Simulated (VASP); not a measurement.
# GdMg under changes of volume

One of the cells (28.518 Å³/atom); the others are scaled copies at fixed shape and fractional positions:

```xyz
2
Lattice="3.8493 0.0000 0.0000 0.0000 3.8493 0.0000 0.0000 0.0000 3.8493" Properties=species:S:1:pos:R:3 pbc="T T T"
Gd    0.0000    0.0000    0.0000
Mg    1.9247    1.9247    1.9247
```

- Program: VASP 6.6.1
- Functional: PBE
- Potentials or basis: VASP PAW PBE potentials, release 64 (Gd, Mg)
- Cutoff: 520 eV
- k mesh: 7 × 7 × 7
- Occupations: fermi-dirac, width 0.05 eV
- Spin: collinear spin, ferromagnetic start
- Starting moments: [7.0, 0.0] μB

```tsv
volume (Å³/atom)	energy over the lowest point (meV/atom)	pressure (GPa)
26.282	16.28	3.0
26.841	7.57	2.0
27.400	?	?
28.518	0.00	-0.5
29.077	2.82	-1.2
29.637	7.96	-1.8
```

Task: What does the run at 27.400 Å³/atom give?

Result: Energy over the lowest point 2.13 meV/atom; pressure 1.1 GPa.

Worked out: A Birch-Murnaghan fit of order 3 (a polynomial in V^(-2/3)) to the other rows has its minimum at 28.17 Å³/atom with B0 = V·E''(V) = 38 GPa and B' = 3.4. It gives 2.13 meV/atom at 27.400 Å³/atom, against the run's 2.13, and -dE/dV = 1.1 GPa, against 1.1.

Energies are extrapolated to zero smearing.

Caveats: without U or exact exchange the f levels are misplaced, which can close gaps and shift moments and volumes.

Cost: 6 timed runs behind this (PBE equation of state; inputs of 2 atoms) took 70 to 99 s of wall time each (median 90 s), on one MPI rank of Intel Xeon Platinum 8488C (Sapphire Rapids). Launch command: `mpirun -np 1 vasp_std > vasp.out`. The hosts were shared, so the times are rough.
